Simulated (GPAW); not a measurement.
Runs of GPAW 26.7.0 on TiO2. Symmetry: P4_2/mnm, No. 136, tetragonal system. Conventional cell: a = 4.600 Å, b = 4.600 Å, c = 2.959 Å, α = 90.00°, β = 90.00°, γ = 90.00°. Around Ti (site symmetry mmm) lie 6 O at 1.95 to 1.98 Å. Around O (site symmetry m2m) lie 3 Ti at 1.95 to 1.98 Å. The cell is a database's computed one.

```csv
task,level,potentials or basis,U,cell,k mesh,cutoff (eV),smearing,maxiter,kernel,eta,response ecut,scissors,other keys,mesh quality,gap on the mesh (eV),pressure (GPa),largest force (eV/Å)
single point,LDA,"the program's PAW data sets (release 1.2.1) made for this functional, pw",-,volume scaled by 0.96,5 × 5 × 7,600,fermi-dirac 0.05 eV,80,-,-,-,-,-,not flagged,1.88,-4.1,(b)
optical spectrum,PBEsol+U,"PAW data sets generated in the run's folder for this functional, pw",Ti d U = 3 eV,as given,5 × 5 × 7,550,fermi-dirac 0.001 eV,150,RPA,0.1 eV,40 eV,0.5 eV,-,not flagged,2.30,-,-
relaxation of cell and atoms,MS2,"GPAW PAW data sets (gpaw-data 1.2.1), pw",-,relaxed,4 × 4 × 6,800,fermi-dirac 0.05 eV,150,-,-,-,-,-,coarse,2.25,0.0,-
dielectric tensor,PBEsol+U,"PAW data sets generated in the run's folder for this functional, pw",Ti d U = 3 eV,as given,5 × 5 × 7,550,fermi-dirac 0.001 eV,150,-,-,60 eV,-,-,not flagged,2.30,-,-
band structure,LDA+U,"the program's PAW data sets (release 1.2.1) made for this functional, pw",Ti d U = 4 eV,as given,4 × 4 × 6,800,fermi-dirac 0.05 eV,150,-,-,-,-,-,coarse,2.41,-3.3,(a)
relaxation of cell and atoms,RPBE+D3(BJ),"the program's PAW data sets (release 1.2.1) made for this functional, pw",-,relaxed,4 × 4 × 6,800,fermi-dirac 0.05 eV,150,-,-,-,-,-,coarse,1.93,-0.6,0.01
energy-loss spectrum,PBEsol+U,"PAW data sets generated in the run's folder for this functional, pw",Ti d U = 3 eV,as given,5 × 5 × 7,550,fermi-dirac 0.05 eV,60,RPA,0.05 eV,70 eV,-,"several, not listed",coarse,2.30,-,-
phonons,LDA,"the program's PAW data sets (release 1.2.1) made for this functional, pw",-,relaxed,3 × 3 × 5,800,fermi-dirac 0.05 eV,60,-,-,-,-,"several, not listed",coarse,(c),0.0,-
```

Alike in all rows: no spin polarisation.

Problem. Estimate the missing entries.

Solution. (a) 0.04; (b) 0.10; (c) 1.85.

Caveats: some runs use coarse meshes; an odd mesh through Γ misses points on the zone boundary, where band edges often lie (some runs); response on these states lacks terms of the Hamiltonian (some runs); the long-wavelength limit can be off by several per cent where d states take part (some runs); the real-space grid changes only in steps as the cell moves (some runs); the cutoff is short for stress and forces, so pressures can be off by a GPa or more (some runs); spectra need much finer meshes, so this one isn't converged (some runs); independent-particle spectra lack excitons (some runs).

Runs at the PBE level aren't shown here.

Timing: 8 timed runs behind this took 76 s to 24 min of wall time each (median 7.8 min), on one thread of various Arm Neoverse and Intel Xeon processors. Of these: LDA single point (6 atoms), 76 s; LDA+U band structure (6 atoms), 3.2 min; RPBE+D3(BJ) cell relaxation (6 atoms), 4.7 min; LDA phonon run, 11 min; MS2 cell relaxation (6 atoms), 24 min. This isn't a like-for-like benchmark. The hosts were shared, so the times are rough.
